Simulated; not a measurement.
Run record: NiCl2

NiCl2 is taken in the coordinates of a database entry, unrelaxed (space group R-3m, primitive cell doubled), 6 atoms in the cell. Forces or pressure are large there, so the entry is far from the computed equilibrium and may be faulty or of a sample under other conditions. Source: COD entry 9009132; it may be a high-temperature, high-pressure or metastable form.

Level of theory: DFT, r2SCAN, PAW, plane waves, scalar-relativistic in a development build ahead of 0.2.0.

The input:

```yaml
crystal:
  lattice:
    - [3.54300086, 2.0455525, 11.55666]
    - [-1.77150043, 1.02277625, 5.77833]
    - [0.0, -2.0455525, 5.77833]
  atoms:
    - { symbol: Ni, position: [0.0, 0.0, 0.0], spin: 2.0 }
    - { symbol: Ni, position: [0.5, 0.0, 0.0] }
    - { symbol: Cl, position: [0.125, 0.25, 0.25] }
    - { symbol: Cl, position: [0.625, 0.25, 0.25] }
    - { symbol: Cl, position: [0.375, 0.75, 0.75] }
    - { symbol: Cl, position: [0.875, 0.75, 0.75] }
magnetization:
  spin_polarized: true
hamiltonian:
  xc: r2scan
  pseudopotentials: { kind: paw }
basis:
  ecutwfc: 500
kpoints:
  mp_grid: { grid: [3, 6, 6] }
scf:
  occupations: { method: fermi_dirac, width: 0.02 }
  lower_state_search: "off"
output:
  forces: true
  stress: true
```

The run was started with:
```sh
dft run input.yaml --threads 2 --pin off --max-ram 5120MiB --backend cpu --events-out ev --progress --plain --runs-dir out
```

What the program printed (shortened):

```
basis.fft_grid_basis auto: the FFT boxes are laid along the combinations [[1, -1, -1], [0, 1, -1], [0, 0, 1]] of the cell's own vectors, 6.137, 3.543 and 6.130 Å long. The dense box has 45×27×45 points. Along the cell's own vectors, as sized, it would have 90×45×45, 3.33 times as many. [...]
Pseudopotentials: kind: paw
Pseudopotential: Ni, paw, valence charge 18, recommended cutoff 500 eV (meta_gga), Ni.paw
Pseudopotential: Cl, paw, valence charge 7, recommended cutoff 500 eV (meta_gga), Cl.paw
Functional definition: r2SCAN
Crystal: 6 atoms, lattice volume = 125.634 Å³
Basis set: ecut = 500 eV, 3211 PW (Γ), FFT grids on a1−a2−a3, a2−a3, a3, exchange–correlation on 180×108×180 points (64 copies of the dense FFT grid, shifted against one another)
Bands: 40, of which v1, the nominal top of the filled ones, is band 32 counted from 1 (31 counted from 0)
Symmetry: 4 space group operations
Space group: C2/m (ITA 12), of the structure as read, at distance tolerance 5.0e-5 Å
Magnetic group: BNS 12.58 (UNI 65), of the structure as read, at distance tolerance 5.0e-5 Å
k-points: 34 of 108
Non-local potential: Ni, projectors of the file, l = 0: 3, l = 1: 2, l = 2: 3, l = 3: 1
Non-local potential: Cl, projectors of the file, l = 0: 2, l = 1: 2, l = 2: 2
PAW frozen core: Ni, regenerated for the run's functional (the file was generated under x = pbe(κ = 0.804, μ = 0.2195149727645171), c = pbe(β = 0.06672455060314922))
PAW frozen core: Cl, regenerated for the run's functional (the file was generated under x = pbe(κ = 0.804, μ = 0.2195149727645171), c = pbe(β = 0.06672455060314922))
Initial density: superposition of atomic densities (chi_scale 0.1, normalization cell, long waves kept (reshape's long-wave potential 0.27 eV rms))
Starting moments: Σ|m| = 2 μB on 1 of 6 sites
Initial wavefunctions: pseudopotential atomic-orbital guess
Functional: x = r2scan, c = r2scan; τ floored in thin density (d = 2e-4 eV/Å³)
SCF iter   1: F=-15918.544110 eV  HF=-16052.530160 eV  |F-HF|=1.34e2  |Δ(HF+E_count)|=         —  Δρ=2.31e-1 (↑1.29e-1 ↓2.31e-1)  dr2=1.42e2  dr2_τ=2.65e-1  dr2_m=7.13e0  M=0.301 μB ∫|m|=0.321 μB  β_m=0.30  ethr=3.10e-3  ⟨swp⟩=7.1  Hψ=11099  notcnv=0
preconditioner: auto → Kerker (q_TF=auto, 2.438 Å⁻¹)  [metal: Δε(μ)=0.023 eV  Ē_g=12.075 eV  σ=0.020 eV  W_gap=0.28  n_scr=32 (ndim 8)  ℏωp=23.0 eV  f_vac=0.046  D(μ)=9.46/eV (n_scr^D=102)]
spin=Collinear: Kerker preconditioning applied to the charge; magnetization (m = ρ↑ − ρ↓) channel mixes plain (no charge-response kernel on spin).
SCF iter   2: F=-16022.640149 eV  HF=-16029.793446 eV  |F-HF|=7.15e0  |Δ(HF+E_count)|=    2.27e1  Δρ=3.92e-2 (↑3.79e-2 ↓3.92e-2)  dr2=7.87e0  dr2_τ=1.83e-1  dr2_m=4.73e-1  M=2.070 μB ∫|m|=2.102 μB  β_m=0.30  ethr=3.10e-3  ⟨swp⟩=4.0  Hψ=7995  notcnv=0  defer=125  κ⁻¹=1.0e0(r=1)
SCF iter   3: F=-16025.126918 eV  HF=-16028.823121 eV  |F-HF|=3.70e0  |Δ(HF+E_count)|=   9.70e-1  Δρ=4.89e-2 (↑2.35e-2 ↓4.89e-2)  dr2=4.87e0  dr2_τ=1.43e-2  dr2_m=8.69e-1  M=1.840 μB ∫|m|=1.904 μB  β_m=0.30  ethr=3.10e-3  ⟨swp⟩=2.6  Hψ=6040  notcnv=0  defer=175  κ⁻¹=4.8e-2(r=2)
SCF iter   4: F=-16027.306954 eV  HF=-16028.682917 eV  |F-HF|=1.38e0  |Δ(HF+E_count)|=   1.40e-1  Δρ=2.40e-2 (↑2.25e-2 ↓2.40e-2)  dr2=2.38e0  dr2_τ=6.67e-3  dr2_m=2.68e-1  M=2.105 μB ∫|m|=2.190 μB  β_m=0.30  ethr=3.10e-3  ⟨swp⟩=2.2  Hψ=4432  notcnv=0  defer=125  κ⁻¹=3.6e-3(r=3)
SCF iter   5: F=-16028.971241 eV  HF=-16028.898596 eV  |F-HF|=7.26e-2  |Δ(HF+E_count)|=   2.16e-1  Δρ=2.25e-2 (↑1.59e-2 ↓2.25e-2)  dr2=6.20e-1  dr2_τ=1.14e-2  dr2_m=3.00e-1  M=2.337 μB ∫|m|=2.468 μB  β_m=0.30  ethr=3.10e-3  ⟨swp⟩=3.1  Hψ=4761  notcnv=0  defer=125  κ⁻¹=1.8e-4(r=4)
SCF iter   6: F=-16029.423690 eV  HF=-16029.097307 eV  |F-HF|=3.26e-1  |Δ(HF+E_count)|=   1.99e-1  Δρ=3.53e-2 (↑3.03e-2 ↓3.53e-2)  dr2=2.78e-1  dr2_τ=7.80e-3  dr2_m=1.19e0  M=2.938 μB ∫|m|=3.028 μB  β_m=0.30  ethr=9.68e-4  ⟨swp⟩=3.0  Hψ=6083  notcnv=0  defer=175  κ⁻¹=8.4e-5(r=5)
SCF iter   7: F=-16030.094938 eV  HF=-16029.307145 eV  |F-HF|=7.88e-1  |Δ(HF+E_count)|=   2.10e-1  Δρ=4.89e-2 (↑4.83e-2 ↓4.89e-2)  dr2=5.84e-2  dr2_τ=1.49e-2  dr2_m=2.70e0  M=3.726 μB ∫|m|=3.791 μB  β_m=0.30  ethr=4.34e-4  ⟨swp⟩=2.9  Hψ=4523  notcnv=0  defer=175  κ⁻¹=4.1e-5(r=6)
SCF iter   8: F=-16030.416168 eV  HF=-16029.822350 eV  |F-HF|=5.94e-1  |Δ(HF+E_count)|=   5.15e-1  Δρ=4.69e-2 (↑4.69e-2 ↓4.29e-2)  dr2=1.16e-1  dr2_τ=1.16e-2  dr2_m=2.29e0  M=4.000 μB ∫|m|=4.080 μB  β_m=0.75  ethr=9.13e-5  ⟨swp⟩=3.0  Hψ=6337  notcnv=0  defer=177
[... 11 iterations left out ...]
SCF iter  20: F=-16030.633970 eV  HF=-16030.633970 eV  |F-HF|=3.81e-7  |Δ(HF+E_count)|=   2.91e-6  Δρ=2.65e-5 (↑2.43e-5 ↓2.65e-5)  dr2=3.42e-6  dr2_τ=2.71e-8  dr2_m=1.73e-8  M=4.000 μB ∫|m|=4.158 μB  β_m=1.20  ethr=1.50e-8  ⟨swp⟩=2.0  Hψ=3547  notcnv=0  defer=265  κ⁻¹=5.9e-5(r=8)
SCF iter  21: F=-16030.633971 eV  HF=-16030.633967 eV  |F-HF|=4.08e-6  |Δ(HF+E_count)|=   2.57e-6  Δρ=1.40e-5 (↑1.40e-5 ↓1.36e-5)  dr2=8.70e-7  dr2_τ=7.12e-9  dr2_m=3.01e-8  M=4.000 μB ∫|m|=4.158 μB  β_m=1.20  ethr=5.34e-9  ⟨swp⟩=2.0  Hψ=4597  notcnv=0  defer=265  κ⁻¹=2.9e-5(r=8)
SCF iter  22: F=-16030.633971 eV  HF=-16030.633964 eV  |F-HF|=6.65e-6  |Δ(HF+E_count)|=   2.71e-6  Δρ=1.51e-5 (↑1.51e-5 ↓1.30e-5)  dr2=6.15e-7  dr2_τ=3.42e-9  dr2_m=1.03e-8  M=4.000 μB ∫|m|=4.158 μB  β_m=1.20  ethr=1.36e-9  ⟨swp⟩=2.0  Hψ=4602  notcnv=0  defer=265  κ⁻¹=8.9e-5(r=8)
SCF iter  23: F=-16030.633972 eV  HF=-16030.633972 eV  |F-HF|=6.98e-8  |Δ(HF+E_count)|=   7.21e-6  Δρ=1.14e-5 (↑7.35e-6 ↓1.14e-5)  dr2=3.33e-7  dr2_τ=1.64e-9  dr2_m=8.46e-9  M=4.000 μB ∫|m|=4.158 μB  β_m=1.20  ethr=9.61e-10  ⟨swp⟩=2.3  Hψ=4629  notcnv=0  defer=265  κ⁻¹=3.3e-5(r=8)
SCF iter  24: F=-16030.633972 eV  HF=-16030.633970 eV  |F-HF|=1.15e-6  |Δ(HF+E_count)|=   1.21e-6  Δρ=3.30e-6 (↑3.30e-6 ↓2.91e-6)  dr2=2.65e-8  dr2_τ=4.63e-10  dr2_m=2.55e-9  M=4.000 μB ∫|m|=4.158 μB  β_m=1.20  ethr=1.56e-10  ⟨swp⟩=3.0  Hψ=10604  notcnv=0  κ⁻¹=2.2e-4(r=8)
SCF iter  25: F=-16030.633972 eV  HF=-16030.633971 eV  |F-HF|=2.88e-7  |Δ(HF+E_count)|=   9.26e-7  Δρ=2.61e-6 (↑2.61e-6 ↓2.30e-6)  dr2=1.42e-8  dr2_τ=1.64e-10  dr2_m=4.27e-10  M=4.000 μB ∫|m|=4.158 μB  β_m=1.20  ethr=4.13e-11  ⟨swp⟩=4.0  Hψ=8689  notcnv=0  κ⁻¹=2.2e-4(r=8)
SCF iter  26: F=-16030.633972 eV  HF=-16030.633972 eV  |F-HF|=2.05e-8  |Δ(HF+E_count)|=   2.86e-7  Δρ=1.64e-6 (↑1.52e-6 ↓1.64e-6)  dr2=6.55e-9  dr2_τ=5.71e-11  dr2_m=1.02e-10  M=4.000 μB ∫|m|=4.158 μB  ethr=2.22e-11  ⟨swp⟩=4.0  Hψ=7744  notcnv=0
SCF 1 converged in 26 iterations: F = -16030.633972 eV  dr2 = 6.55e-9
  greatest PAW one-centre occupation: 1.003 electrons in one spin orbital (limit 2), on the Ni atom at site 1 (counted from 0), in its partial waves of l = 1
this state was not tested for a lower state beside it, because the mixer in use, unlike msr1, does not test its closes by its own steps (another_mixer; see scf.mixing.algorithm and scf.lower_state_search)
SCF converged after 26 iterations
Magnetization: 4.0000 μB (34.0000 up, 30.0000 down)
Absolute magnetization: 4.1541 μB (∫|ρ↑−ρ↓|, with the PAW one-centre terms)
Spin contamination: 0.0070 ħ² per cell (⟨S²⟩ above its minimum at these occupations)
Per-site moments (μB) at R_I (Å): [(1.6338, 1.0329), (1.6338, 1.0329), (0.1619, 1.0329), (0.1619, 1.0329), (0.1619, 1.0329), (0.1619, 1.0329)]
Free energy (F): -16030.633972 eV
Harris-Foulkes:  -16030.633972 eV  (|F-HF|=2.05e-8)
Internal energy: -16030.633972 eV  (E = F + TS)
E sigma→0 (E₀):  -16030.633972 eV
Fermi energy:    5.090962 eV
--- Per-component energies (eV) ---
  E_band       = -1154.409619
  E_kinetic    = 1185.268854
  E_local      = -12205.687453  (includes V_loc(G=0)·N_el)
  E_nonlocal   = 1409.646697
  E_hartree    = 5142.155781
  E_xc         = -564.671743
  E_vxc        = -756.558085  (∫ρ·V_xc dr)
  E_paw        = -5963.376321  (= ΣΔE_a)
  E_vpaw       = -1114.483519  (= ΣTr[D̂ρ^β])
  E_aug_tail   = 0.000594  (compensation charges beyond the density's cutoff)
  E_vtau       = 43.090737  (kinetic-family band-sum trace: ∫τ·v_τ [+ j·A + Jᵃ·Aᵃ] dr)
  E_ewald      = -5032.824616
  E_core_change = -1.145764  (= ΣΔE_core)
  E_smearing   = -0.000000  (= −TS)
  E_closure    = -0.000000  (closes the sum)
  Σ components = -16030.633972   (vs F -16030.633972, Δ=0.00e0)
--- Forces (eV/Å), atoms counted from 1 ---
  atom   1  Ni     0.00000000     0.00000000    -0.00000000
  atom   2  Ni     0.00000000     0.00000000    -0.00000000
  atom   3  Cl     0.00000033     0.00000019     1.25049257
  atom   4  Cl    -0.00000199    -0.00000115     1.25050398
  atom   5  Cl     0.00000199     0.00000115    -1.25050398
  atom   6  Cl    -0.00000033    -0.00000019    -1.25049257
  max |Σ_I F_I| component: 0.00e0 eV/Å
--- Stress (GPa, compression-positive) ---
       -5.412056      -0.000013      -0.000013
       -0.000013      -5.412041      -0.000007
       -0.000020      -0.000011      -7.027883
  P = ⅓ Tr σ = -5.9507 GPa (-59.507 kbar)
```

Among 12 converged runs of this cell from various starts and settings, this end is the lowest found.

The log names the space group C2/m, not the crystal's R-3m, as the starting moments make like atoms unequal.

A semilocal functional without U tends to delocalise d and f electrons, and can give a metal where the real compound is an insulator. Gaps of semilocal functionals run low against measured ones.

The run took 33 s on 2 threads of Intel(R) Xeon(R) 6975P-C (Granite Rapids) (shared host), peak memory 0.89 GiB.
